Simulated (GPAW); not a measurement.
# Cu (P-1) in GPAW: relaxation of the atoms with BLYP

Aim: the relaxation of the atoms of Cu with BLYP.

All numbers are computed with GPAW 26.7.0; they aren't measurements. Logs are shortened: lines on timing, memory, paths and dates and some standing lists are left out, and cuts for length are marked. The log counts tension as positive stress, the text compression.

### Step 1. The cell of the first run

The typed cell holds 2 atoms: a = 2.556 Å, b = 2.556 Å, c = 4.427 Å, α = 73.22°, β = 73.22°, γ = 60.00°.

### Step 2. Relaxation of the atoms, BLYP (all atoms moved at random, sigma 0.05 Å a component)

run.py

```python
from ase.io import read, write
from ase.optimize import LBFGS
from gpaw import GPAW, PW, setup_paths

setup_paths.insert(0, '.')

atoms = read('POSCAR')

calc = GPAW(mode=PW(600),
            xc='BLYP',
            kpts={'size': (10, 10, 6), 'gamma': True},
            occupations={'name': 'fermi-dirac', 'width': 0.05},
            nbands=23,
            convergence={'density': 1e-05, 'energy': 1e-05},
            maxiter=150,
            txt='gpaw.txt')
atoms.calc = calc
opt = LBFGS(atoms, trajectory='relax.traj', logfile='-')
done = opt.run(fmax=0.05, steps=60)
calc.write('gs.gpw')
write('result.traj', atoms)
print('Converged:', done)
print('Cell:', atoms.cell.cellpar().round(4))
print('Volume:', round(atoms.get_volume(), 4))
print(atoms.get_scaled_positions().round(5))
```

POSCAR

```
Cu
1.0
    0.0000000000     -1.8075000000     -1.8075000000
   -1.8075000000      0.0000000000     -1.8075000000
    1.8075000000      1.8075000000     -3.6150000000
Cu
2
Direct
    0.4855524900      0.5076089500      0.4979456400
    0.0144475100      0.9923910500      0.0020543600
```

Potentials or basis: PAW data sets generated in the run's folder for this functional, pw.

Started as:

```console
$ gpaw-setup -f BLYP Cu
$ OMP_NUM_THREADS=1 python run.py
```

gpaw.txt:

```text
__  _  _
 | _ |_)|_||  |
 |__||  | ||/\| - 26.7.0

Input parameters:
  mode=PW(ecut=600.0),
  convergence={'density': 1e-05, 'energy': 1e-05},
  kpts=MonkhorstPack(size=(10, 10, 6), gamma=True),
  maxiter=150,
  nbands=23,
  occupations=Occupations(name='fermi-dirac', width=0.05),
  xc=XC(name='BLYP')

Diagonalizing LCAO Hamiltonian
Converting LCAO to pw mode

       Cu

           Cu

Atoms  # Å, Bohr magnetons
|   | symbol |         x |         y |         z |    initial magnetic moments |
|---|--------|-----------|-----------|-----------|-----------------------------|
| 0 |     Cu | -0.017466 |  0.022401 | -3.595213 | ( 0.0000,  0.0000,  0.0000) |
| 1 |     Cu | -1.790034 | -0.022401 | -1.827287 | ( 0.0000,  0.0000,  0.0000) |

Unit cell  # Å
| periodic |         x |         y |         z |  lengths |    angles |
|----------|-----------|-----------|-----------|----------|-----------|
|      yes |  0.000000 | -1.807500 | -1.807500 | 2.556191 | 73.221345 |
|      yes | -1.807500 |  0.000000 | -1.807500 | 2.556191 | 73.221345 |
|      yes |  1.807500 |  1.807500 | -3.615000 | 4.427453 | 60.000000 |

Number of symmetries: 1
Symmetry operations  # r_c * U_cc + t_c -> r_c
|   | kind |            matrix            |
|---|------|------------------------------|
| 0 |  E   |  1, 0, 0,  0, 1, 0,  0, 0, 1 |

BZ-sampling:
  Number of BZ points: 600
  Number of IBZ points: 304

  Monkhorst-Pack size: [10, 10, 6]
  Monkhorst-Pack shift: [0.05, 0.05, 0.08333333333333333]

K-points  # in reciprocal-cell coordinates
|     |                                coordinates |     weight |
|-----|--------------------------------------------|------------|
|   0 | (  0.00000000,   0.00000000,   0.00000000) | 0.00166667 |
|   1 | (  0.00000000,   0.00000000,   0.16666667) | 0.00333333 |
|   2 | (  0.00000000,   0.00000000,   0.33333333) | 0.00333333 |
|   3 | (  0.00000000,   0.00000000,   0.50000000) | 0.00166667 |
|   4 | (  0.00000000,   0.10000000,  -0.33333333) | 0.00333333 |
|   5 | (  0.00000000,   0.10000000,  -0.16666667) | 0.00333333 |
|   6 | (  0.00000000,   0.10000000,   0.00000000) | 0.00333333 |
|   7 | (  0.00000000,   0.10000000,   0.16666667) | 0.00333333 |
|   8 | (  0.00000000,   0.10000000,   0.33333333) | 0.00333333 |
|   9 | (  0.00000000,   0.10000000,   0.50000000) | 0.00333333 |
| ... |                                            |            |
| 303 | (  0.50000000,   0.50000000,   0.50000000) | 0.00166667 |

Plane wave coefficients: 803
Cutoff: 600.0 eV

Spin-components: 1 (collinear spins)
Bands:           23
Projectors:      12
Spin-degeneracy: 2
Datatype:        complex128

Density:
  Valence electrons: 22.0
  Components: 1
  Grid points: [15 15 27]
  Charge: 0.0  # |e|

Potential:
  Grid points: [15 15 27]

species:
  Cu:
    name:    Copper
    Z:       29.0
    valence: 11
    core:    18
    charge:  0.0  # [|e|]
    compensation charges:
      type: gauss
      rc: 0.33  # [Å]
      lmax: 2
    cutoffs:
      filter: 2.06  # [Å]
      core: 2.43  # [Å]
    projectors
    | kind |    occ | energy [eV] | rcut [Å] |
    |------|--------|-------------|----------|
    |   4s |  1.000 |      -4.650 |    1.164 |
    |   4p |  0.000 |      -0.723 |    1.164 |
    |   3d | 10.000 |      -5.009 |    1.058 |
    |    s |        |      22.562 |    1.164 |
    |    p |        |      26.488 |    1.164 |
    |    d |        |      22.203 |    1.058 |

    Using partial waves for Cu as LCAO basis

Reference energy: -90062.495403  # eV

eigensolver:
  PPCG
  Converge bands: occupied
  niter=2

density mixing:
  MSR1-Mixer
  Pratt-step length: 0.05
  Maximum mixing coefficient: 0.75
  Old densities: 10
  SVD Regularization: 0.005
  Good broyden scale: 1.0
  Trust region scale: 1.0
  Backstep threshold: 4.0
  History deletion threshold: 6.0
  Fourier metric: weight=20.0, sigma=0.015

occupation numbers:
  Fermi-Dirac:
    width: 0.0500  # eV

poisson solver:
  ecut: 4800.0  # eV

xc functional:
  name: BLYP with 2 nearest neighbor stencil

convergence criteria:
[... 6 lines left out ...]
|iter     | |      energy | eigst |  dens |
|---------|-|-------------|-------|-------|
|iter:   1| |   -7.288352 | -0.15 |       |
|iter:   2| |   -6.714199 | -2.37 | -0.95 |
|iter:   3| |   -5.821020 | -1.37 | -1.05 |
|iter:   4| |   -5.796875 | -3.93 | -1.86 |
|iter:   5| |   -5.779693 | -3.60 | -2.01 |
|iter:   6| |   -5.779722 | -5.62 | -3.55 |
|iter:   7| |   -5.779724c| -6.17 | -3.55 |
|iter:   8| |   -5.779721c| -6.85 | -3.88 |
|iter:   9| |   -5.779720c| -7.55c| -4.27 |
|iter:  10| |   -5.779720c| -8.81c| -5.10c|

Converged in 10 steps
Energy contributions relative to reference atoms: (reference = -90062.495403)

Energy contributions:
  Kinetic:          -9.664828
  Coulomb:           6.106088
  Zero:             -0.043225
  External:          0.000000
  Xc:               -2.175111
  Entropy:          -0.005287
  Spinorbit:         0.000000
  ----------------------------
  Free energy:      -5.782364
  Extrapolated:     -5.779720
[... 47 lines left out ...]
Unit cell  # Å
| periodic |         x |         y |         z |  lengths |    angles |
|----------|-----------|-----------|-----------|----------|-----------|
|      yes |  0.000000 | -1.807500 | -1.807500 | 2.556191 | 73.221345 |
|      yes | -1.807500 |  0.000000 | -1.807500 | 2.556191 | 73.221345 |
|      yes |  1.807500 |  1.807500 | -3.615000 | 4.427453 | 60.000000 |

convergence criteria:
[... 6 lines left out ...]
|iter     | |      energy | eigst |  dens |
|---------|-|-------------|-------|-------|
|iter:   1| |   -5.780488 | -4.20 |       |
|iter:   2| |   -5.780481 | -6.47 | -3.51 |
|iter:   3| |   -5.780458c| -5.66 | -3.56 |
|iter:   4| |   -5.780458c| -7.79c| -4.46 |
|iter:   5| |   -5.780458c| -8.50c| -4.77 |
|iter:   6| |   -5.780458c| -9.25c| -5.14c|

Converged in 6 steps
Energy contributions relative to reference atoms: (reference = -90062.495403)

Energy contributions:
  Kinetic:          -9.683362
  Coulomb:           6.121560
  Zero:             -0.042519
  External:          0.000000
  Xc:               -2.173493
  Entropy:          -0.005286
  Spinorbit:         0.000000
  ----------------------------
  Free energy:      -5.783101
  Extrapolated:     -5.780458
[... 47 lines left out ...]
Unit cell  # Å
| periodic |         x |         y |         z |  lengths |    angles |
|----------|-----------|-----------|-----------|----------|-----------|
|      yes |  0.000000 | -1.807500 | -1.807500 | 2.556191 | 73.221345 |
|      yes | -1.807500 |  0.000000 | -1.807500 | 2.556191 | 73.221345 |
|      yes |  1.807500 |  1.807500 | -3.615000 | 4.427453 | 60.000000 |

convergence criteria:
[... 6 lines left out ...]
|iter     | |      energy | eigst |  dens |
|---------|-|-------------|-------|-------|
|iter:   1| |   -5.783446 | -2.66 |       |
|iter:   2| |   -5.783244 | -4.95 | -2.75 |
|iter:   3| |   -5.782654 | -4.53 | -2.81 |
|iter:   4| |   -5.782577 | -5.14 | -3.25 |
|iter:   5| |   -5.782575c| -6.74 | -3.74 |
|iter:   6| |   -5.782576c| -7.06 | -4.00 |
|iter:   7| |   -5.782576c| -8.13c| -4.66 |
|iter:   8| |   -5.782576c| -8.76c| -4.73 |
|iter:   9| |   -5.782576c| -8.27c| -5.14c|

Converged in 9 steps
Energy contributions relative to reference atoms: (reference = -90062.495403)

Energy contributions:
  Kinetic:          -9.710358
  Coulomb:           6.143247
  Zero:             -0.042542
  External:          0.000000
  Xc:               -2.170285
  Entropy:          -0.005277
  Spinorbit:         0.000000
  ----------------------------
  Free energy:      -5.785214
  Extrapolated:     -5.782576
[... 47 lines left out ...]
Unit cell  # Å
| periodic |         x |         y |         z |  lengths |    angles |
|----------|-----------|-----------|-----------|----------|-----------|
|      yes |  0.000000 | -1.807500 | -1.807500 | 2.556191 | 73.221345 |
|      yes | -1.807500 |  0.000000 | -1.807500 | 2.556191 | 73.221345 |
|      yes |  1.807500 |  1.807500 | -3.615000 | 4.427453 | 60.000000 |

convergence criteria:
[... 6 lines left out ...]
|iter     | |      energy | eigst |  dens |
|---------|-|-------------|-------|-------|
|iter:   1| |   -5.782804 | -4.29 |       |
|iter:   2| |   -5.782804 | -6.44 | -4.01 |
|iter:   3| |   -5.782803c| -7.18 | -4.05 |
|iter:   4| |   -5.782802c| -7.87c| -4.34 |
|iter:   5| |   -5.782802c| -7.55c| -4.79 |
|iter:   6| |   -5.782802c| -7.83c| -5.44c|

Converged in 6 steps
Energy contributions relative to reference atoms: (reference = -90062.495403)

Energy contributions:
  Kinetic:          -9.713524
  Coulomb:           6.145825
  Zero:             -0.042543
  External:          0.000000
  Xc:               -2.169923
  Entropy:          -0.005275
  Spinorbit:         0.000000
  ----------------------------
  Free energy:      -5.785440
  Extrapolated:     -5.782802
[... 47 lines left out ...]
Unit cell  # Å
| periodic |         x |         y |         z |  lengths |    angles |
|----------|-----------|-----------|-----------|----------|-----------|
|      yes |  0.000000 | -1.807500 | -1.807500 | 2.556191 | 73.221345 |
|      yes | -1.807500 |  0.000000 | -1.807500 | 2.556191 | 73.221345 |
|      yes |  1.807500 |  1.807500 | -3.615000 | 4.427453 | 60.000000 |

convergence criteria:
[... 6 lines left out ...]
|iter     | |      energy | eigst |  dens |
|---------|-|-------------|-------|-------|
|iter:   1| |   -5.784140 | -2.48 |       |
|iter:   2| |   -5.784135 | -4.94 | -3.15 |
|iter:   3| |   -5.784100c| -5.86 | -3.21 |
|iter:   4| |   -5.784095c| -6.08 | -3.46 |
|iter:   5| |   -5.784089c| -6.44 | -3.73 |
|iter:   6| |   -5.784089c| -7.55c| -4.67 |
|iter:   7| |   -5.784089c| -8.33c| -5.01c|

Converged in 7 steps
Energy contributions relative to reference atoms: (reference = -90062.495403)

Energy contributions:
  Kinetic:          -9.728645
  Coulomb:           6.157850
  Zero:             -0.042554
  External:          0.000000
  Xc:               -2.168107
  Entropy:          -0.005268
  Spinorbit:         0.000000
  ----------------------------
  Free energy:      -5.786723
  Extrapolated:     -5.784089
[... 47 lines left out ...]
Unit cell  # Å
| periodic |         x |         y |         z |  lengths |    angles |
|----------|-----------|-----------|-----------|----------|-----------|
|      yes |  0.000000 | -1.807500 | -1.807500 | 2.556191 | 73.221345 |
|      yes | -1.807500 |  0.000000 | -1.807500 | 2.556191 | 73.221345 |
|      yes |  1.807500 |  1.807500 | -3.615000 | 4.427453 | 60.000000 |

convergence criteria:
[... 6 lines left out ...]
|iter     | |      energy | eigst |  dens |
|---------|-|-------------|-------|-------|
|iter:   1| |   -5.784305c| -3.72 |       |
|iter:   2| |   -5.784297c| -6.09 | -3.42 |
|iter:   3| |   -5.784269c| -5.82 | -3.49 |
|iter:   4| |   -5.784267c| -6.76 | -3.96 |
|iter:   5| |   -5.784267c| -7.76c| -4.38 |
|iter:   6| |   -5.784267c| -8.42c| -4.69 |
|iter:   7| |   -5.784267c| -7.97c| -5.21c|

Converged in 7 steps
Energy contributions relative to reference atoms: (reference = -90062.495403)

Energy contributions:
  Kinetic:          -9.732453
  Coulomb:           6.161065
  Zero:             -0.042558
  External:          0.000000
  Xc:               -2.167687
  Entropy:          -0.005268
  Spinorbit:         0.000000
  ----------------------------
  Free energy:      -5.786901
  Extrapolated:     -5.784267
[... 13 lines left out ...]
|          8 |         6.244 |     2.000 |
|          9 |         6.824 |     2.000 |
[... 8 lines left out ...]
|         18 |        33.750 |     0.000 |
|         19 |        33.944 |     0.000 |
|        ... |               |           |
|         22 |        36.298 |     0.000 |

No gap
No difference between direct/indirect transitions

Forces  # eV/Ang
|        x |        y |        z |
|----------|----------|----------|
| -0.01072 | -0.01067 |  0.01206 |  # Cu   0
|  0.01072 |  0.01067 | -0.01206 |  # Cu   1

# Writing to gs.gpw (mode='')
```

It took 3.6 min on 1 thread of Intel Xeon 6975P-C (Granite Rapids), shared host; peak memory 0.26 GiB.

What came out:

```
Free energy                  : -5.7869 eV
Energy gained by relaxing    : 2.3 meV/atom
Ionic steps                  : 6
Largest force after relaxing : 0.019 eV/Å
Band gap on the k mesh       : none (metal or under the smearing width)
```

Forces on the atoms (eV/Å):
```
Cu  -0.011 -0.011  0.012
Cu   0.011  0.011 -0.012
```

The path:
| step | energy change (eV) | largest force (eV/Å) |
| --- | --- | --- |
| 1 | 0.0000 | 0.1673 |
| 2 | -0.0007 | 0.1423 |
| 3 | -0.0029 | 0.0857 |
| 4 | -0.0031 | 0.0850 |
| 5 | -0.0044 | 0.0516 |
| 6 | -0.0045 | 0.0193 |

Final structure:
```yaml
crystal:
  lattice:
    - [0.00000, -1.80750, -1.80750]
    - [-1.80750, 0.00000, -1.80750]
    - [1.80750, 1.80750, -3.61500]
  atoms:
    - { symbol: Cu, position: [0.50003, 0.49995, 0.50031] }
    - { symbol: Cu, position: [0.99997, 0.00005, 0.99969] }
```

Caveat: the real-space grid changes only in steps as the cell moves.
